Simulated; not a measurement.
**Tuning gaps by epitaxial strain**

Plane-wave DFT, r2SCAN, scalar-relativistic PAW potentials, cutoff 500 eV, no spin-orbit coupling; no spin polarisation. Equal strain along a and b of the conventional cell, c and the atoms relaxed; gaps sought over the whole zone.

| crystal | strain: gap (eV) |
| --- | --- |
| ZrO₂ (Fm-3m) | -4.5 %: 3.338; -3.0 %: 3.583; -1.5 %: 3.765; +0.0 %: 3.887; +1.5 %: 3.571; +3.0 %: 3.266; +4.5 %: 2.972 |
| SnO (P4/nmm) | -6.0 %: 0.730; -4.0 %: 0.141; -2.0 %: 0.145; +0.0 %: 0.363; +2.0 %: 0.650; +4.0 %: 0.926; +6.0 %: 1.166 |
| AlN (P6_3mc) | -4.5 %: 5.313; -3.0 %: 5.296; -1.5 %: 5.201; +0.0 %: 4.880; +1.5 %: 4.560; +3.0 %: 4.248; +4.5 %: 3.950 |
| ZnS (P6_3mc) | -3.0 %: 2.746; -2.0 %: 2.778; -1.0 %: 2.787; +0.0 %: 2.777; +1.0 %: 2.753; +2.0 %: 2.657; +3.0 %: 2.555 |

Problem. What are the slopes on either side of zero strain, and why can they differ?

Solution. ZrO₂ (Fm-3m) +81 and -211; SnO (P4/nmm) +109 and +144; AlN (P6_3mc) -214 and -213; ZnS (P6_3mc) -10 and -24 meV per % (over the first step on the compressive side, then on the tensile side; a positive slope means the gap grows as the plane is stretched). The slope drops from the first side to the second in ZrO₂ (Fm-3m). The gap is the smallest distance between any valence top and conduction valley, so its slope drops where another pair takes over. In ZrO₂ (Fm-3m) the shear part of the strain lowers the cubic symmetry and splits a degenerate band edge or a set of equal valleys, and whichever member moves into the gap sets it on each side of zero. A crossing can only lower the slope, so where it rises, as in SnO (P4/nmm), the cause is curvature. Relaxations kept the strained cell's symmetry, so distortions at large strain weren't sought, and coherent films seldom hold more than 2 to 3 %. Splitting by shear is how strain cuts scattering and transport mass in Si and Ge channels; masses under strain weren't computed. The slope of one pair of band edges is as a rule more reliable than the Kohn–Sham gap, while the strain at which pairs cross shifts with the functional.

Cost: about 29 core-minutes for the runs cited, on Intel Xeon Processor @ 2.50GHz (Skylake/Cascade Lake), Intel Xeon Platinum 8488C (Sapphire Rapids), Arm Neoverse V1 and other processors (shared hosts).